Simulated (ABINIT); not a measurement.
Wanted: the native input for an ABINIT 10.8.3 (patched build) run.

- Task: band structure
- Functional: PBEsol
- Potentials or basis: JTH PAW PBE v2.0
- Cutoff: 517 eV
- k mesh: 7 × 7 × 3
- Occupations: fermi-dirac, width 0.05 eV
- Spin: no spin polarisation
- Fine-grid cutoff: 1034.03 eV

HgTe:

```
Hg Te
1.0
     4.65544    0.00000    0.00000
    -2.32772    4.03173    0.00000
     0.00000    0.00000   10.42319
Hg Te
3 3
Direct
  0.68386 0.00000 0.33333
  0.00000 0.68386 0.66667
  0.31614 0.31614 0.00000
  0.51443 0.00000 0.83333
  0.00000 0.51443 0.16667
  0.48557 0.48557 0.50000
```

Measurements of this composition are mostly on another form, of space group No. 216.

One way to write it, as run:

run.abi

```
# Datasets: ground state, then fixed potential
ndtset 2

# Pseudopotentials
pp_dirpath "./"
pseudos "Hg.GGA_PBE-JTH.xml, Te.GGA_PBE-JTH.xml"

# Structure
acell 3*1.0
rprim
     8.7975018683     0.0000000000     0.0000000000
    -4.3987509342     7.6188601078     0.0000000000
     0.0000000000     0.0000000000    19.6969718749
ntypat 2
znucl 80 52
natom 6
typat 1 1 1 2 2 2
xred
     0.6838584700     0.0000000000     0.3333333333
     0.0000000000     0.6838584700     0.6666666667
     0.3161415300     0.3161415300     0.0000000000
     0.5144290500     0.0000000000     0.8333333333
     0.0000000000     0.5144290500     0.1666666667
     0.4855709500     0.4855709500     0.5000000000

# Plane-wave basis
ecut 19.0
pawecutdg 38.0
pawxcdev 0

# Exchange and correlation
ixc -116133

# Bands and occupations
occopt 3
tsmear 0.05 eV

# SCF cycle
nstep 100

# Output
iomode 3
prtwf 0
prteig 0
prtebands 0
enunit 1
prtden1 1

# Dataset 1
kptopt1 1
ngkpt1 7 7 3
nshiftk1 1
shiftk1 0.0 0.0 0.0
nband1 33
tolvrs1 1.0e-9

# Dataset 2: bands along G-M-K-G-A-L-H-A
iscf2 -2
getden2 1
nband2 39
nbdbuf2 4
tolwfr2 1.0e-11
kptopt2 -7
ndivsm2 5
prteig2 1
kptbounds2
     0.0000000000     0.0000000000     0.0000000000
     0.5000000000     0.0000000000     0.0000000000
     0.3333333333     0.3333333333     0.0000000000
     0.0000000000     0.0000000000     0.0000000000
     0.0000000000     0.0000000000     0.5000000000
     0.5000000000     0.0000000000     0.5000000000
     0.3333333333     0.3333333333     0.5000000000
     0.0000000000     0.0000000000     0.5000000000
```

Potentials or basis: JTH PAW PBE v2.0.

Command:

```sh
$ abinit run.abi > log 2>&1
```

It gave:

```
Pressure                                              : -1.5 GPa
Largest force                                         : 0.073 eV/Å
Band gap on the k mesh                                : 0.62 eV, indirect (least direct gap 0.78 eV)
Band gap along the path                               : 0.59 eV, indirect (least direct gap 0.75 eV)
Valence electrons inside the program's atomic spheres : Hg 9.94; Te 3.09
```

Caveat: the PAW data sets were made with another functional, which shifts forces and pressure a little; spin-orbit coupling is left out, which moves the levels of the heavy elements.

Wall time 14 min on 1 thread of Arm Neoverse V2 (shared host), peak memory 0.41 GiB.
